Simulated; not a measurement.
Input and command of a calculation (plane waves; scalar-relativistic PAW potentials unless the input names others):

```yaml
crystal:
  lattice:
    - [0.0, 2.8638066104, 2.8638066104]
    - [2.8638066104, 0.0, 2.8638066104]
    - [2.8638066104, 2.8638066104, 0.0]
  atoms:
    - { symbol: Al, position: [0.0, 0.0, 0.0] }
    - { symbol: As, position: [0.25, 0.25, 0.25] }
basis:
  ecutwfc: 420
kpoints:
  mp_grid: { grid: [8, 8, 8] }
hamiltonian:
  xc: pbesol
scf:
  occupations: { method: gaussian, width: 0.02 }
  mixing: { algorithm: broyden, beta: 0.95, ndim: 1, preconditioner: none }
  max_iter: 75
output:
  forces: true
  eigenvalues: true
  stress: true
```

```bash
dft run input.yaml --threads 1 --pin off --max-ram 2560MiB --backend cpu --events-out ev --progress --plain --runs-dir out
```

Abridged log:
```
Pseudopotentials: kind: paw
Pseudopotential: Al, paw, valence charge 3, recommended cutoff 420 eV (normal)
Pseudopotential: As, paw, valence charge 15, recommended cutoff 420 eV (normal)
Functional definition: PBEsol
Crystal: 2 atoms, lattice volume = 46.974 Å³
Basis set: ecut = 420 eV, 941 PW (Γ), exchange–correlation on 60×60×60 points (8 copies of the dense FFT grid, shifted against one another)
Bands: 13, of which v1, the nominal top of the filled ones, is band 9 counted from 1 (8 counted from 0)
Symmetry: 24 space group operations
Space group: F-43m (ITA 216), of the structure as read, at distance tolerance 3.6e-5 Å
k-points: 29 of 512 (time reversal used)
Initial density: superposition of atomic densities (neutral atoms: chi_scale 0, normalization atom), corrected by the library's trained network
Initial wavefunctions: pseudopotential atomic-orbital guess
Functional: x = pbesol(κ = 0.804, μ = 0.12345679), c = pbesol(β = 0.046)
SCF iter   1: F=—  HF=-5338.436163 eV  |F-HF|=—  |Δ(HF+E_count)|=         —  Δρ=2.83e-3  dr2=6.76e-3  ethr=1.77e-3  ⟨swp⟩=6.0  Hψ=2322  notcnv=0
SCF iter   2: F=—  HF=-5338.435486 eV  |F-HF|=—  |Δ(HF+E_count)|=   6.77e-4  Δρ=1.74e-3  dr2=2.50e-3  ethr=3.76e-5  ⟨swp⟩=3.2  Hψ=1007  notcnv=0  κ⁻¹=1.0e0(r=1)
SCF iter   3: F=—  HF=-5338.434477 eV  |F-HF|=—  |Δ(HF+E_count)|=   1.01e-3  Δρ=5.81e-4  dr2=3.18e-4  ethr=1.39e-5  ⟨swp⟩=2.0  Hψ=755  notcnv=0  κ⁻¹=1.0e0(r=1)
SCF iter   4: F=—  HF=-5338.434283 eV  |F-HF|=—  |Δ(HF+E_count)|=   1.94e-4  Δρ=8.94e-5  dr2=6.64e-6  ethr=1.76e-6  ⟨swp⟩=2.0  Hψ=748  notcnv=0  κ⁻¹=1.0e0(r=1)
SCF iter   5: F=—  HF=-5338.434276 eV  |F-HF|=—  |Δ(HF+E_count)|=   7.45e-6  Δρ=2.11e-5  dr2=2.07e-7  ethr=3.69e-8  ⟨swp⟩=2.0  Hψ=638  notcnv=0  κ⁻¹=1.0e0(r=1)
SCF iter   6: F=—  HF=-5338.434275 eV  |F-HF|=—  |Δ(HF+E_count)|=   6.08e-7  Δρ=9.09e-6  dr2=4.76e-8  ethr=5.56e-10  ⟨swp⟩=6.0  Hψ=1852  notcnv=0  κ⁻¹=1.0e0(r=1)
SCF iter   7: F=-5338.434275 eV  HF=-5338.434275 eV  |F-HF|=8.18e-10  |Δ(HF+E_count)|=   1.37e-7  Δρ=6.51e-7  dr2=2.95e-10  ethr=2.65e-10  ⟨swp⟩=4.0  Hψ=1185  notcnv=0
SCF 1 converged in 7 iterations: F = -5338.434275 eV  dr2 = 2.95e-10
SCF converged after 7 iterations
Stability not checked: this state was not tested for a lower state beside it, because the mixer in use, unlike msr1, does not test its closes by its own steps (another_mixer; see scf.mixing.algorithm and scf.lower_state_search)
Free energy (F): -5338.434275 eV
Harris-Foulkes:  -5338.434275 eV  (|F-HF|=8.18e-10)
Internal energy: -5338.434275 eV  (E = F + TS)
E sigma→0 (E₀):  -5338.434275 eV
Fermi energy:    6.588948 eV
--- Forces (eV/Å), atoms counted from 1 ---
  atom   1  Al     0.00000000     0.00000000     0.00000000
  atom   2  As     0.00000000     0.00000000     0.00000000
--- Stress (GPa, compression-positive) ---
       -1.896555       0.000000       0.000000
        0.000000      -1.896555       0.000000
        0.000000       0.000000      -1.896555
  P = ⅓ Tr σ = -1.8966 GPa (-18.966 kbar)
```

One setting here is unusual or wrong in general: mixing far too strong (scf.mixing: not typed → {"algorithm": "broyden", "beta": 0.95, "ndim": 1, "preconditioner": "none"}). For this cell it did little harm to the result: the run converged in 7 SCF iterations (reference: 6) with an energy at zero smearing within 0.01 meV/atom of the reference's, pressure -1.90 GPa, largest force 0.000 eV/Å, gap on the mesh 1.39 eV. A reference run from the same start on usual settings converged with pressure -1.90 GPa, largest force 0.000 eV/Å, gap on the mesh 1.39 eV.

The run took 2.2 s on 1 thread of Intel(R) Xeon(R) Platinum 8259CL CPU @ 2.50GHz (Skylake/Cascade Lake) (shared host), peak memory 0.36 GiB.